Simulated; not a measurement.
KAgC₂: what symmetry allows forces and stress to be

```yaml
crystal:
  lattice:
    - [4.31355, 0.00000, 0.00000]
    - [0.00000, 4.61833, -0.08617]
    - [0.00000, -0.10618, 5.10427]
  atoms:
    - { symbol: K, position: [0.50000, 0.51113, 0.50501] }
    - { symbol: Ag, position: [0.00000, 0.99615, 0.00540] }
    - { symbol: C, position: [0.00000, 0.00116, 0.62303] }
    - { symbol: C, position: [0.00000, 0.99155, 0.36656] }
```

These are results of DFT PBE, scalar-relativistic, plane waves, PAW, not measurements.

Settings: cutoff 420 eV, Γ-centred mesh 6×6×6 on the computed 4-atom cell, Gaussian smearing of 0.02 eV; no spin polarisation.

This distorted cell has space group Pm, with 2 operations.

Without a calculation: in which directions can each atom feel a force?

A force must be left unchanged by every operation that keeps its atom in place, so it lies in the space that those operations leave fixed. Atoms that the group maps onto each other feel forces of one size.
```csv
atom,site symmetry,operations at the site,equivalent to atom,allowed force (Cartesian)
K1,m,2,1,"in the plane normal to (1.00, 0.00, 0.00)"
Ag2,m,2,2,"in the plane normal to (1.00, 0.00, 0.00)"
C3,m,2,3,"in the plane normal to (1.00, 0.00, 0.00)"
C4,m,2,4,"in the plane normal to (1.00, 0.00, 0.00)"
```

That leaves 8 independent force components of 12, tied by 2 conditions that the forces sum to zero, so 6 remain. A relaxation in this cell that keeps the symmetry moves the atoms in these directions alone.

And the stress tensor?

It must be invariant under the point group, which leaves 4 independent components: xz, xy vanish.

Do the computed values obey this?

Yes. Forces (eV/Å):
```
K1   0.000 -0.066 -0.012
Ag2  0.000  0.076 -2.205
C3   0.000 -0.049 -5.042
C4   0.000  0.040  7.258
```

Stress (GPa, compression positive, xx yy zz yz xz xy): -0.18 -1.29 7.18 -0.50 0.00 0.00. The program imposes the same operations on density, forces and stress, so this confirms the analysis and is no independent test of the calculation.

The PBE single point behind this (4 atoms in its input) took 29 s of wall time on one thread (processor not recorded). Launch command: `dft run input.yaml --threads 1 --pin off --max-ram 1331MiB --backend cpu --events-out ev --progress --plain --runs-dir out`. The program was a development build.
